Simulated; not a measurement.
# Point defect: Sn on an As site in GaAs

Level of theory: DFT LDA, scalar-relativistic, plane waves, PAW. Run with 420 eV cutoff, 3×3×3 k-mesh, Gaussian smearing of 0.02 eV, collinear spin in charge 0 alone.

Host crystal, relaxed:

```xyz
2
Lattice="0.0000 2.8017 2.8017 2.8017 0.0000 2.8017 2.8017 2.8017 0.0000" Properties=species:S:1:pos:R:3 pbc="T T T"
Ga    0.0000    0.0000    0.0000
As    4.2025    4.2025    4.2025
```

Supercell of 32 atoms, rows in host cell vectors: 1 -3 1; -3 1 1; 1 1 -3. Atoms relax at the host's cell from a start displaced at random by 0.06 Å near the defect, so other minima may exist. The cell is small, so energies carry finite-size errors of tenths of an eV. The host's Kohn–Sham gap is 0.49 eV. Charged cells are corrected for image charges with the computed static dielectric tensor (mean 15.8) and aligned with the host's potential at far atoms (alignment terms reach 0.13 eV; the program doubts the alignment in some charges, where it is up to 0.13 eV). No band-filling term is added, and the Fermi level counts from the host's valence band top.

Starting moments were lost in some runs.

Defect: Sn on an As site set at (0.750, 0.750, 0.750) of the host cell. Before relaxation its nearest neighbours are 4 Ga at 2.43 Å.

```json
{"charge": "0", "over the neutral state (eV)": "0.00", "moment (μB)": "0.00", "largest move (Å)": "0.10", "atoms near the site": "4 Ga at 2.52 Å"}
{"charge": "-1", "over the neutral state (eV)": "0.31", "moment (μB)": "0.00", "largest move (Å)": "0.08", "atoms near the site": "4 Ga at 2.50 Å"}
```

Among the charges computed the stable one is 0 at the valence band top, changing to -1 at 0.31 eV. In charge 0 the cell has partly filled bands: a level of the defect may be part filled, the carrier may sit in the host's bands, or levels may cross between the k points, so transitions that involve it are doubtful.

Cost: 3 runs of about 120 core-minutes in all, on Intel Xeon Processor @ 2.10GHz (Emerald Rapids) (shared hosts).